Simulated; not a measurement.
Does relaxation matter for the field gradients of Li2S with Te replacing S?

Start: a supercell of Li2S (antifluorite type, Fm-3m) built from a structure deposited in the COD (the entry's cell lengths or inner coordinates differ somewhat from later room-temperature determinations), with all atoms left at the host's positions.

Space group Fm-3m (No. 225); a = 11.3780 Å.

| site | Wyckoff | site symmetry | x | y | z |
| --- | --- | --- | --- | --- | --- |
| Li1 | 32f | .3m | 0.1250 | 0.1250 | 0.1250 |
| Li4 | 32f | .3m | 0.6250 | 0.3750 | 0.3750 |
| Te | 4a | m-3m | 0.0000 | 0.0000 | 0.0000 |
| S18 | 24d | m.mm | 0.2500 | 0.2500 | 0.0000 |
| S24 | 4b | m-3m | 0.5000 | 0.5000 | 0.5000 |

One atom of each set is listed; the run and its k-mesh use a cell of 24 atoms with edges of 8.05, 8.05, 8.05 Å.

Method: Kohn–Sham DFT, PBE, plane waves and PAW, scalar-relativistic, 420 eV cutoff, Γ-centred 3×3×3 k-points, Fermi–Dirac smearing 0.01 eV.

The largest force at the start is 0.97 eV/Å. Relaxing the ions at fixed cell moves them by 0.138 Å at most (atom 16, Li) and 0.081 Å rms. End positions:

Li1 (0.1320, 0.1320, 0.1320)
Li4 (0.6240, 0.3760, 0.3760)
Te (0.0000, 0.0000, 0.0000)
S18 (0.2500, 0.2500, 0.0000)
S24 (0.5000, 0.5000, 0.5000)

```tsv
site	moved (Å)	first shell before	first shell after	V_zz before (10²¹ V/m²)	η before
Li1	0.138	1 Te at 2.46 Å, 3 S at 2.46 Å	3 S at 2.42 Å, 1 Te at 2.60 Å; also 3 Li at 2.78 Å	0.035	0.00
Te	0.000	8 Li at 2.46 Å	8 Li at 2.60 Å	0.00	–
S18	0.000	8 Li at 2.46 Å	8 Li at 2.42–2.47 Å	0.11	0.92
```

Question: How do the gradients change?

Answer: 

```tsv
site	V_zz after	η after	change of V_zz
Li1	0.044	0.00	+0.01
Te	0.00	–	0.00
S18	-1.83	0.39	-1.94
```

The largest change of V_zz is on S18, from 0.11 to -1.83. Where |V_zz| stays above 0.1, η moves most on S18, from 0.92 to 0.39. V_zz changes sign on S18 (same axis). Other sites with |V_zz| of 0.02 or less aren't listed.

The defect repeats with the cell of 24 atoms, so it feels its images: sites between two images don't show the values beside a lone defect, and zeros or small values of η there can come from the images' arrangement. Without spin–orbit coupling the gradients at and beside Te can be off by some per cent, at some sites by more.
Before: The neighbours have not yet relaxed around the defect (largest force 0.97 eV/Å), so a real crystal will differ.
After: The relaxation keeps the site symmetry m-3m of the start, so the impurity can't leave its site; a start off the site could end lower.

Of two timed runs behind this (inputs of 24 atoms), the shorter took 13 s of wall time and the longer 26 s, on one thread of Arm Neoverse V2. Launch command: `dft run input.yaml --threads 1 --pin off --max-ram 2560MiB --backend cpu --events-out ev --progress --plain --runs-dir out`. The machines were shared, and the program was a development build.
